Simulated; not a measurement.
Take a crystal in which Sn has been replaced by C on all its sites, with the cell rescaled by a rough guess (in some cases also distorted within its space group) and nothing relaxed:

```cif
data_structure
_symmetry_space_group_name_H-M 'P 1'
_symmetry_Int_Tables_number 1
_cell_length_a 2.8334
_cell_length_b 5.1335
_cell_length_c 4.6385
_cell_angle_alpha 90.000
_cell_angle_beta 90.000
_cell_angle_gamma 90.000
_cell_volume 67.47
loop_
_atom_site_label
_atom_site_type_symbol
_atom_site_fract_x
_atom_site_fract_y
_atom_site_fract_z
_atom_site_occupancy
Zr1 Zr 0.00000 0.00000 0.92270 1
Zr2 Zr 0.50000 0.50000 0.07730 1
C1 C 0.50000 0.00000 0.41455 1
C2 C 0.00000 0.50000 0.58545 1
```

Method: DFT PBEsol, scalar-relativistic, plane waves, PAW.

Cutoff 420 eV; k points 14×8×10 on the computed 4-atom cell (Γ-centred); Gaussian smearing, width 0.10 eV; no spin polarisation.

(1) Will this cell want to expand or contract, and how hard?

(2) Is it a metal on this mesh?

(3) What is its energy against the elements in their standard states?

Answers

(1) The pressure is -21.0 GPa (positive in compression), so the cell would contract.

(2) Yes, a band crosses the Fermi level.

(3) +1.620 eV/atom at this unrelaxed geometry, with the elements in the same functional.

This form isn't the usual stable structure of the compound.

Timing: 3 timed runs behind this (inputs of 2 to 4 atoms) took 0.39 to 21 s of wall time each, on 1 to 4 threads (processor not recorded). Of these: PBEsol single point, 21 s on one thread. Launch command of the longest: `dft run input.yaml --threads 1 --pin off --max-ram 1331MiB --backend cpu --events-out ev --progress --plain --runs-dir out`. The program was a development build.
